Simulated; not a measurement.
## Calculated ¹¹⁹Sn Mössbauer parameters across compounds

Level of theory: DFT, PBE, plane waves and PAW, scalar-relativistic, 420 eV cutoff. Shifts against SnO₂ come from the density at the nucleus and a line fitted to measured compounds (rms miss 0.12 mm/s). The cells come from the COD and the Materials Project (computed, not necessarily observed phases), with the atoms as given or relaxed (PBE, cell held). Calculated pressures reach 4 GPa in size in them. Spin–orbit coupling is left out, which moves gradients at and beside heavy atoms (Cs) by some per cent and at some sites by far more. Shifts outside the range of the fitted compounds (-0.5 to 3.2 mm/s for Sn) are extrapolations.

At most two sites a compound are listed. In ZnSnN2 small gradients can still move by 0.1 × 10²¹ V/m² or more with the k-mesh.

```csv
compound,space group,first shell of Sn,δ (mm/s),|ΔE_Q| (mm/s)
SnI4O12,P-1,6 O at 2.08–2.09 Å,0.09,0.48
ZnSnN2,Pna2_1,4 N at 2.06–2.08 Å,0.92,0.20
Ga4SnS7,Pc,4 S at 2.67–2.98 Å,3.56,1.16
SnC2S2N2,P-1,"2 N at 2.21–2.28 Å, 1 S at 2.85 Å; also 2 S at 3.09–3.32 Å",3.62,1.13
CsSnI3,Pnma,6 I at 3.02–3.38 Å,3.98,0.37
ZrSnF6,P2/c,4 F at 2.23–2.38 Å; also 6 F at 2.82–3.35 Å,4.30,0.69
```

The crystals are a selection from a larger pool of database entries, not a random sample of it.

Time and hardware: 6 timed runs behind this (inputs of 14 to 24 atoms) needed 62 s to 11 min of wall time each (median 3.1 min), on 1 to 2 threads of various AMD EPYC, Arm Neoverse and Intel Xeon processors. Launch command of the longest: `dft run input.yaml --threads 2 --pin off --max-ram 5120MiB --backend cpu --events-out ev --progress --plain --runs-dir out`. The hosts were shared, and the program was a development build.
